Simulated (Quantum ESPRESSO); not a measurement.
The system is CaNi2.

```
Ni Ca
1.0
     0.00000    3.56266    3.56266
     3.56266    0.00000    3.56266
     3.56266    3.56266    0.00000
Ni Ca
4 2
Direct
  0.12500 0.12500 0.62500
  0.12500 0.62500 0.12500
  0.62500 0.12500 0.12500
  0.12500 0.12500 0.12500
  0.75000 0.75000 0.75000
  0.50000 0.50000 0.50000
```

The cell is a database's computed one.

Base run:

| Property | Result |
| --- | --- |
| Program | Quantum ESPRESSO 7.5 |
| Functional | PBE |
| Potentials or basis | GBRV 1.5 PBE |
| Cutoff | 612 eV |
| Density cutoff | 4898 eV |
| k mesh | 7 × 7 × 7 |
| Occupations | fermi-dirac, width 0.05 eV |
| Spin | collinear spin, ferromagnetic start |
| Starting moments | [1.0, 1.0, 1.0, 1.0, 0.0, 0.0] μB |

Its results: band gap on the k mesh none (metal or under the smearing width); pressure 2.8 GPa; net moment 0.00 μB per cell.

Problem. The run is repeated on the same cell with these changes: potentials or basis from GBRV 1.5 PBE to SG15 PBE 1.2; cutoff from 612 eV to 952 eV; density cutoff from 4898 eV to 3810 eV. What comes out?

Solution. Band gap on the k mesh none (metal or under the smearing width); pressure 3.4 GPa; net moment 0.00 μB per cell.

Time and hardware: of two timed runs behind this (PBE band structure; inputs of 6 atoms), the shorter needed 5.3 min of wall time and the longer 7.5 min, on 2 MPI ranks of AMD EPYC 9R45 (Zen 5) or Arm Neoverse V2. The hosts were shared with other jobs, which can slow a run.
